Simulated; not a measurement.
Si2Ni: the effect of functional

Si2Ni:

```xyz
3
Lattice="0.0000 2.7209 2.7209 2.7209 0.0000 2.7209 2.7209 2.7209 0.0000" Properties=species:S:1:pos:R:3 pbc="T T T"
Ni    0.0000    0.0000    0.0000
Si    4.0814    4.0814    4.0814
Si    1.3605    1.3605    1.3605
```

The cell isn't the ideal one: volume scaled by 1.02.

Alike in all runs:

```yaml
Program: an electronic-structure code
Task: single point
Potentials_or_basis: all-electron LAPW, scalar-relativistic
Basis_error_allowed: 0.002 eV/atom
k_mesh: 9 × 9 × 9
Occupations: fermi-dirac, width 0.05 eV
Spin: collinear spin, ferromagnetic start
Starting_moments: "[1.0, 0.0, 0.0] μB"
```

```csv
functional,cutoff,pressure (GPa)
LDA,265 eV (chosen from the basis error),?
PBEsol,264 eV (chosen from the basis error),-3.8
r2SCAN,264 eV (chosen from the basis error),-4.2
```

Q: What does the run with functional LDA give?

A: Pressure -7.1 GPa.

Caveats: the starting moments weren't kept.

Wall times with 3 atoms in the input: LDA single point, 6.3 s; PBEsol single point, 7.8 s; r2SCAN single point, 14 s. They ran on 4 threads of AMD EPYC 7R43 (Zen 3). This isn't a like-for-like benchmark. The hosts were shared with other jobs. The program was a development build.
